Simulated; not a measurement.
# PdPt (R-3m): a series of runs

The runs below take PdPt through single point, with PBEsol.

Everything below comes from runs of the program. Logs are shortened: lines on timing, memory, paths and dates and some standing lists are left out, and cuts for length are marked.

## 1. Starting point

It takes space group R-3m (No. 166, trigonal). Conventional cell: a = 2.767 Å, b = 2.767 Å, c = 13.681 Å, α = 90.00°, β = 90.00°, γ = 120.00°. Around Pt (site symmetry -3m) lie 6 Pt at 2.77 Å and 6 Pd at 2.78 Å. Around Pd (site symmetry -3m) lie 6 Pd at 2.77 Å and 6 Pt at 2.78 Å.

The cell comes from a database or a generator and needn't be the stable form of this composition.

## 2. Single point, PBEsol, 14.51 Å³/atom (strain_z = -0.04)

input.yaml

```yaml
crystal:
  lattice:
    - [1.3834012978, 0.7987071117, 4.3779521934]
    - [-1.3834012978, 0.7987071117, 4.3779521934]
    - [0.0, -1.5974142234, 4.3779521934]
  atoms:
    - { symbol: Pt, position: [0.5, 0.5, 0.5] }
    - { symbol: Pd, position: [0.0, 0.0, 0.0] }
kpoints:
  mp_grid: { grid: [11, 11, 11] }
scf:
  occupations: { method: fermi_dirac, width: 0.05 }
hamiltonian:
  xc: pbesol
  pseudopotentials: { kind: all_electron, lapw: { basis_error: 0.001 } }
output:
  forces: true
  stress: true
  eigenvalues: true
```

Potentials or basis: all-electron LAPW, scalar-relativistic.

Started as:

```console
dft run input.yaml --threads 1 --pin off --max-ram 3072MiB --backend cpu --events-out ev --progress --plain --runs-dir out
```

The program printed:

```text
Warning: RAYON_NUM_THREADS=1 ignored (pool sized by the plan → 1); use --threads N
LAPW: plane waves up to 8.580 Å⁻¹, error target 1.0e-3 eV per atom; small_component_spin mean_spin; Pd in spheres of 1.345 Å, 28 of its electrons in bands, Dirac shells []; Pt in spheres of 1.365 Å, 42 of its electrons in bands, Dirac shells [] (how accurate: hamiltonian.pseudopotentials.lapw.basis_error, Limitations)
Engine: dft, x86_64-unknown-linux-gnu
Pseudopotentials: kind: all_electron
Pseudopotential: Pt, LAPW, valence charge 42, lapw/all_electron/scalar/gaussian/Pt, Koelling and Harmon's equation, gaussian nucleus
Pseudopotential: Pd, LAPW, valence charge 28, lapw/all_electron/scalar/gaussian/Pd, Koelling and Harmon's equation, gaussian nucleus
Functional definition: PBEsol
  exchange = pbesol_x
  correlation = pbesol_c
Crystal: 2 atoms, lattice volume = 29.024 Å³
Basis set: ecut = 280.4534289394329 eV, 323 PW (Γ), FFT grids on a1−a3, a2−a3, a3, exchange–correlation at level 2
Bands: 42, of which v1, the nominal top of the filled ones, is band 35 counted from 1 (34 counted from 0)
Symmetry: 12 space group operations
Space group: R-3m (ITA 166), of the structure as read, at distance tolerance 3.1e-5 Å
k-points: 146 of 1331
Non-local potential: Pt, projectors of the file, none
Non-local potential: Pd, projectors of the file, none
Initial density: superposition of atomic densities (chi_scale 0.1, normalization cell, long waves kept (reshape's long-wave potential 0.00 eV rms))
Initial wavefunctions: plane waves of lowest kinetic energy (no species holds an atomic orbital)
Functional: x = pbesol(κ = 0.804, μ = 0.12345679012345678), c = pbesol(β = 0.046)
iter 1 solved again at ethr=8.32e-3 eV; its pass at ethr=1.00e-1 eV (dr2=5.82e0 eV) is discarded
SCF iter   1: F=—  HF=-638061.172083 eV  |F-HF|=—  |Δ(HF+E_count)|=         —  Δρ=9.17e-2  dr2=5.83e0  ethr=8.32e-3  ⟨swp⟩=2.0  Hψ=37076  notcnv=0
preconditioner: auto → Kerker (q_TF=auto, 3.159 Å⁻¹)  [metal: Δε(μ)=0.001 eV  Ē_g=13.063 eV  σ=0.050 eV  W_gap=0.00  n_scr=16 (ndim 8)  ℏωp=30.8 eV  f_vac=0.007  D(μ)=3.39/eV (n_scr^D=42)]
SCF iter   2: F=—  HF=-638062.476097 eV  |F-HF|=—  |Δ(HF+E_count)|=    1.30e0  Δρ=8.48e-2  dr2=5.58e0  ethr=8.32e-3  ⟨swp⟩=2.6  Hψ=16508  notcnv=0
iter 3 solved again at ethr=3.64e-4 eV; its pass at ethr=7.96e-3 eV (dr2=2.55e-1 eV) is discarded
SCF iter   3: F=—  HF=-638058.897349 eV  |F-HF|=—  |Δ(HF+E_count)|=    3.58e0  Δρ=2.17e-2  dr2=2.55e-1  ethr=3.64e-4  ⟨swp⟩=2.0  Hψ=29600  notcnv=0
SCF iter   4: F=—  HF=-638058.800472 eV  |F-HF|=—  |Δ(HF+E_count)|=   9.69e-2  Δρ=2.59e-2  dr2=5.90e-1  ethr=3.64e-4  ⟨swp⟩=2.1  Hψ=18050  notcnv=0
SCF iter   5: F=—  HF=-638058.735911 eV  |F-HF|=—  |Δ(HF+E_count)|=         —  Δρ=1.20e-2  dr2=1.06e-1  ethr=3.64e-4  ⟨swp⟩=2.0  Hψ=16883  notcnv=0
the basis was enlarged: its passes take 529.0 KiB over the memory plan, 1 of 1 planned eigensolver slots
SCF iter   6: F=—  HF=-638058.720449 eV  |F-HF|=—  |Δ(HF+E_count)|=   1.55e-2  Δρ=6.25e-3  dr2=3.33e-2  ethr=1.52e-4  ⟨swp⟩=2.0  Hψ=17297  notcnv=0
SCF iter   7: F=—  HF=-638058.718063 eV  |F-HF|=—  |Δ(HF+E_count)|=   2.39e-3  Δρ=3.00e-3  dr2=8.95e-3  ethr=4.76e-5  ⟨swp⟩=2.0  Hψ=17415  notcnv=0
SCF iter   8: F=—  HF=-638058.717284 eV  |F-HF|=—  |Δ(HF+E_count)|=   7.79e-4  Δρ=1.72e-3  dr2=3.05e-3  ethr=1.28e-5  ⟨swp⟩=2.0  Hψ=17903  notcnv=0
SCF iter   9: F=—  HF=-638058.716794 eV  |F-HF|=—  |Δ(HF+E_count)|=   4.90e-4  Δρ=3.02e-4  dr2=1.82e-5  ethr=4.35e-6  ⟨swp⟩=2.0  Hψ=17859  notcnv=0
SCF iter  10: F=—  HF=-638058.716809 eV  |F-HF|=—  |Δ(HF+E_count)|=   1.48e-5  Δρ=3.32e-4  dr2=1.17e-4  ethr=2.60e-8  ⟨swp⟩=2.0  Hψ=17911  notcnv=0
SCF iter  11: F=—  HF=-638058.716791 eV  |F-HF|=—  |Δ(HF+E_count)|=   1.78e-5  Δρ=5.63e-5  dr2=2.10e-6  ethr=2.60e-8  ⟨swp⟩=2.0  Hψ=17911  notcnv=0
SCF iter  12: F=—  HF=-638058.716791 eV  |F-HF|=—  |Δ(HF+E_count)|=   2.37e-7  Δρ=2.64e-5  dr2=1.89e-7  ethr=3.00e-9  ⟨swp⟩=2.0  Hψ=17911  notcnv=0
SCF iter  13: F=-638058.716791 eV  HF=-638058.716791 eV  |F-HF|=1.73e-8  |Δ(HF+E_count)|=   5.90e-8  Δρ=7.12e-6  dr2=1.37e-8  ethr=2.70e-10  ⟨swp⟩=2.0  Hψ=17911  notcnv=0
SCF 1 converged in 13 iterations: F = -638058.716791 eV  dr2 = 1.37e-8
SCF converged after 13 iterations
Free energy (F): -638058.716791 eV
Harris-Foulkes:  -638058.716791 eV  (|F-HF|=1.73e-8)
Internal energy: -638058.685686 eV  (E = F + TS)
E sigma→0 (E₀):  -638058.701239 eV
Entropy (-TS):   -0.031105 eV (-15.552 meV/atom)
Fermi energy:    25.921176 eV
--- Per-component energies (eV) ---
  E_band       = -6445.950245
  E_kinetic    = 711896.616350
  E_xc         = -13409.607606
  E_electrostatic = -1336545.694430  (all electrons and nuclei)
  E_smearing   = -0.031105  (= −TS)
  E_closure    = 0.000000  (closes the sum)
  E_atoms      = -638047.229569  (free atoms, spherical and without spin; not in F)
  Σ components = -638058.716791   (vs F -638058.716791, Δ=0.00e0)
  Basis errors (estimates in eV, not in F): energy 2.4e-4 per atom: plane waves 2.0e-4 (1.0e-4 summed), levels above the bands 1.5e-139, relativity 4.6e-8, radial functions 4.1e-5, core shells 1.7e-7; eigenvalues (radial functions only) 6.2e-6; not estimated: angular momenta, meshes, grids; target (lapw.basis_error) 1.0e-3; muffin-tin radii Pd 1.345 Å, Pt 1.365 Å
--- Forces (eV/Å), atoms counted from 1 ---
  atom   1  Pt    -0.00000000     0.00000000    -0.00000000
  atom   2  Pd     0.00000000     0.00000000    -0.00000000
  max |Σ_I F_I| component: 5.47e-29 eV/Å
--- Stress (GPa, compression-positive) ---
        1.977134      -0.000000      -0.000000
       -0.000000       1.977134       0.000000
       -0.000000       0.000000       8.568763
  P = ⅓ Tr σ = 4.1743 GPa (41.743 kbar)
--- Band table (eV; the first three rows and the last of 146) ---
  k-point 0: bands = ["-298.6621", "-298.6579", "-298.6579", "-298.6046", "-298.6046", "-277.1526", "-277.1478", "-277.1478", "-277.1146", "-277.1146", "-72.5606", "-58.3257", "-41.1136", "-41.0881", "-41.0863", "-41.0863", "-41.0729", "-41.0666", "-41.0666", "-26.7590", "-26.5599", "-26.5599", "-24.1603", "-23.8720", "-23.8720", "16.6423", "19.5399", "22.1211", "22.1211", "22.5748", "22.5748", "22.7578", "24.4802", "24.4802", "26.0333", "26.0333", "26.3401", "33.2804", "40.6297", "41.8214", "45.5458", "45.5458"]
  k-point 1: bands = ["-298.6621", "-298.6579", "-298.6579", "-298.6046", "-298.6046", "-277.1526", "-277.1478", "-277.1478", "-277.1146", "-277.1146", "-72.5588", "-58.3230", "-41.1135", "-41.0884", "-41.0864", "-41.0863", "-41.0727", "-41.0666", "-41.0665", "-26.7533", "-26.5898", "-26.5672", "-24.1596", "-23.8963", "-23.8780", "16.9444", "19.7566", "21.9616", "22.2988", "22.4154", "22.7072", "22.8587", "24.3368", "24.5310", "24.6273", "25.9326", "27.9915", "33.2859", "41.0473", "42.1371", "44.4914", "45.2230"]
  k-point 2: bands = ["-298.6621", "-298.6579", "-298.6579", "-298.6046", "-298.6046", "-277.1526", "-277.1478", "-277.1478", "-277.1146", "-277.1146", "-72.5539", "-58.3158", "-41.1132", "-41.0891", "-41.0867", "-41.0863", "-41.0724", "-41.0666", "-41.0664", "-26.7379", "-26.6694", "-26.5868", "-24.1577", "-23.9611", "-23.8940", "17.7856", "20.3175", "21.5998", "22.0129", "22.7166", "23.0913", "23.1235", "23.4235", "24.0786", "24.7189", "25.6698", "29.7569", "33.5374", "40.6876", "42.8076", "43.4600", "43.5023"]
  k-point 145: bands = ["-298.6621", "-298.6579", "-298.6579", "-298.6046", "-298.6046", "-277.1526", "-277.1478", "-277.1478", "-277.1146", "-277.1146", "-72.5587", "-58.3232", "-41.1135", "-41.0884", "-41.0864", "-41.0863", "-41.0727", "-41.0666", "-41.0665", "-26.7310", "-26.5901", "-26.5668", "-24.1879", "-23.8962", "-23.8787", "18.1566", "20.2035", "21.8476", "22.0194", "22.6833", "22.7638", "23.1421", "23.3116", "24.0440", "24.2888", "24.9186", "25.3068", "40.2927", "41.1588", "42.5175", "44.1651", "46.4031"]
```

It took 53 s on 1 thread of AMD EPYC 7R13 (Zen 3), shared host; peak memory 0.73 GiB.

What came out:

| Item | Value |
| --- | --- |
| Free energy | -638058.7168 eV |
| Pressure | 4.2 GPa |
| Band gap on the k mesh | none (metal or under the smearing width) |

## 3. Single point, PBEsol, 14.81 Å³/atom (strain_z = -0.02)

Edit input.yaml of step 2 so:

```diff
@@ -2,5 +2,5 @@
   lattice:
-    - [1.3834012978, 0.7987071117, 4.3779521934]
-    - [-1.3834012978, 0.7987071117, 4.3779521934]
-    - [0.0, -1.5974142234, 4.3779521934]
+    - [1.3834012978, 0.7987071117, 4.4691595307]
+    - [-1.3834012978, 0.7987071117, 4.4691595307]
+    - [0.0, -1.5974142234, 4.4691595307]
   atoms:
```

Potentials or basis: all-electron LAPW, scalar-relativistic.

Started as:

```console
dft run input.yaml --threads 1 --pin off --max-ram 3072MiB --backend cpu --events-out ev --progress --plain --runs-dir out
```

Run time: 67 s. Hardware: 1 thread of AMD EPYC 7R13 (Zen 3), shared host; peak memory 0.72 GiB.

The run converged. Its results:

- Free energy: -638058.7326 eV
- Pressure: -1.3 GPa
- Band gap on the k mesh: none (metal or under the smearing width)

## 4. Single point, PBEsol, 14.21 Å³/atom (volume scaled by 0.94)

input.yaml

```yaml
crystal:
  lattice:
    - [1.3551606941, 0.7824023916, 4.4672720346]
    - [-1.3551606941, 0.7824023916, 4.4672720346]
    - [0.0, -1.5648047831, 4.4672720346]
  atoms:
    - { symbol: Pt, position: [0.5, 0.5, 0.5] }
    - { symbol: Pd, position: [0.0, 0.0, 0.0] }
kpoints:
  mp_grid: { grid: [11, 11, 11] }
scf:
  occupations: { method: fermi_dirac, width: 0.05 }
hamiltonian:
  xc: pbesol
  pseudopotentials: { kind: all_electron, lapw: { basis_error: 0.0005 } }
output:
  forces: true
  stress: true
  eigenvalues: true
```

Started as:

```console
dft run input.yaml --threads 1 --pin off --max-ram 3072MiB --backend cpu --events-out ev --progress --plain --runs-dir out
```

It took 96 s on 1 thread of AMD EPYC 7R43 (Zen 3), shared host; peak memory 0.84 GiB.

The run converged. Its results:

| Quantity | Value |
| --- | --- |
| Free energy | -638058.7012 eV |
| Pressure | 10.1 GPa |
| Band gap on the k mesh | none (metal or under the smearing width) |

## 5. Single point, PBEsol, 14.51 Å³/atom (volume scaled by 0.96)

Edit input.yaml of step 4 so:

```diff
@@ -2,5 +2,5 @@
   lattice:
-    - [1.3551606941, 0.7824023916, 4.4672720346]
-    - [-1.3551606941, 0.7824023916, 4.4672720346]
-    - [0.0, -1.5648047831, 4.4672720346]
+    - [1.3647043937, 0.7879124491, 4.4987327334]
+    - [-1.3647043937, 0.7879124491, 4.4987327334]
+    - [0.0, -1.5758248982, 4.4987327334]
   atoms:
```

Started as:

```console
dft run input.yaml --threads 1 --pin off --max-ram 3072MiB --backend cpu --events-out ev --progress --plain --runs-dir out
```

Wall time 87 s (1 thread of AMD EPYC 7R43 (Zen 3), shared host); peak memory 0.83 GiB.

The run converged. Its results:

```
Free energy            : -638058.7277 eV
Pressure               : 4.1 GPa
Band gap on the k mesh : none (metal or under the smearing width)
```

## 6. Single point, PBEsol, 14.81 Å³/atom (volume scaled by 0.98)

Edit input.yaml of step 5 so:

```diff
@@ -2,5 +2,5 @@
   lattice:
-    - [1.3647043937, 0.7879124491, 4.4987327334]
-    - [-1.3647043937, 0.7879124491, 4.4987327334]
-    - [0.0, -1.5758248982, 4.4987327334]
+    - [1.3741164456, 0.7933464998, 4.5297594568]
+    - [-1.3741164456, 0.7933464998, 4.5297594568]
+    - [0.0, -1.5866929995, 4.5297594568]
   atoms:
```

Potentials or basis: all-electron LAPW, scalar-relativistic.

Started as:

```console
dft run input.yaml --threads 1 --pin off --max-ram 3072MiB --backend cpu --events-out ev --progress --plain --runs-dir out
```

Wall time 87 s (1 thread of AMD EPYC 7R43 (Zen 3), shared host); peak memory 0.85 GiB.

The run converged. Its results:

```
Free energy            : -638058.7329 eV
Pressure               : -1.2 GPa
Band gap on the k mesh : none (metal or under the smearing width)
```

## 7. Single point, PBEsol, 15.12 Å³/atom

Edit input.yaml of step 6 so:

```diff
@@ -2,5 +2,5 @@
   lattice:
-    - [1.3741164456, 0.7933464998, 4.5297594568]
-    - [-1.3741164456, 0.7933464998, 4.5297594568]
-    - [0.0, -1.5866929995, 4.5297594568]
+    - [1.3834012978, 0.7987071117, 4.5603668681]
+    - [-1.3834012978, 0.7987071117, 4.5603668681]
+    - [0.0, -1.5974142234, 4.5603668681]
   atoms:
```

Started as:

```console
dft run input.yaml --threads 1 --pin off --max-ram 3072MiB --backend cpu --events-out ev --progress --plain --runs-dir out
```

Run time: 96 s. Hardware: 1 thread of AMD EPYC 7R43 (Zen 3), shared host; peak memory 0.85 GiB.

It converged, with:

- Free energy: -638058.7195 eV
- Pressure: -5.8 GPa
- Band gap on the k mesh: none (metal or under the smearing width)

## 8. Single point, PBEsol, 15.42 Å³/atom (volume scaled by 1.02)

Edit input.yaml of step 7 so:

```diff
@@ -2,5 +2,5 @@
   lattice:
-    - [1.3834012978, 0.7987071117, 4.5603668681]
-    - [-1.3834012978, 0.7987071117, 4.5603668681]
-    - [0.0, -1.5974142234, 4.5603668681]
+    - [1.3925631628, 0.8039967169, 4.5905688534]
+    - [-1.3925631628, 0.8039967169, 4.5905688534]
+    - [0.0, -1.6079934338, 4.5905688534]
   atoms:
```

Started as:

```console
dft run input.yaml --threads 1 --pin off --max-ram 3072MiB --backend cpu --events-out ev --progress --plain --runs-dir out
```

Run time: 80 s. Hardware: 1 thread of AMD EPYC 7R43 (Zen 3), shared host; peak memory 0.81 GiB.

It converged, with:

| Property | Result |
| --- | --- |
| Free energy | -638058.6897 eV |
| Pressure | -9.9 GPa |
| Band gap on the k mesh | none (metal or under the smearing width) |

## 9. Single point, PBEsol, 15.72 Å³/atom (volume scaled by 1.04)

Edit input.yaml of step 8 so:

```diff
@@ -2,5 +2,5 @@
   lattice:
-    - [1.3925631628, 0.8039967169, 4.5905688534]
-    - [-1.3925631628, 0.8039967169, 4.5905688534]
-    - [0.0, -1.6079934338, 4.5905688534]
+    - [1.4016060341, 0.8092176211, 4.6203785773]
+    - [-1.4016060341, 0.8092176211, 4.6203785773]
+    - [0.0, -1.6184352422, 4.6203785773]
   atoms:
```

Potentials or basis: all-electron LAPW, scalar-relativistic.

Started as:

```console
dft run input.yaml --threads 1 --pin off --max-ram 3072MiB --backend cpu --events-out ev --progress --plain --runs-dir out
```

Wall time 80 s (1 thread of AMD EPYC 7R43 (Zen 3), shared host); peak memory 0.78 GiB.

Results (log left out):

```yaml
Free_energy: -638058.6458 eV
Pressure: -13.4 GPa
Band_gap_on_the_k_mesh: none (metal or under the smearing width)
```

## 10. Single point, PBEsol, 16.02 Å³/atom (volume scaled by 1.06)

Edit input.yaml of step 9 so:

```diff
@@ -2,5 +2,5 @@
   lattice:
-    - [1.4016060341, 0.8092176211, 4.6203785773]
-    - [-1.4016060341, 0.8092176211, 4.6203785773]
-    - [0.0, -1.6184352422, 4.6203785773]
+    - [1.4105337018, 0.8143720124, 4.6498085337]
+    - [-1.4105337018, 0.8143720124, 4.6498085337]
+    - [0.0, -1.6287440249, 4.6498085337]
   atoms:
```

Started as:

```console
dft run input.yaml --threads 1 --pin off --max-ram 3072MiB --backend cpu --events-out ev --progress --plain --runs-dir out
```

It took 86 s on 1 thread of AMD EPYC 7R43 (Zen 3), shared host; peak memory 0.78 GiB.

The run converged. Its results:

| Quantity | Value |
| --- | --- |
| Free energy | -638058.5894 eV |
| Pressure | -16.4 GPa |
| Band gap on the k mesh | none (metal or under the smearing width) |
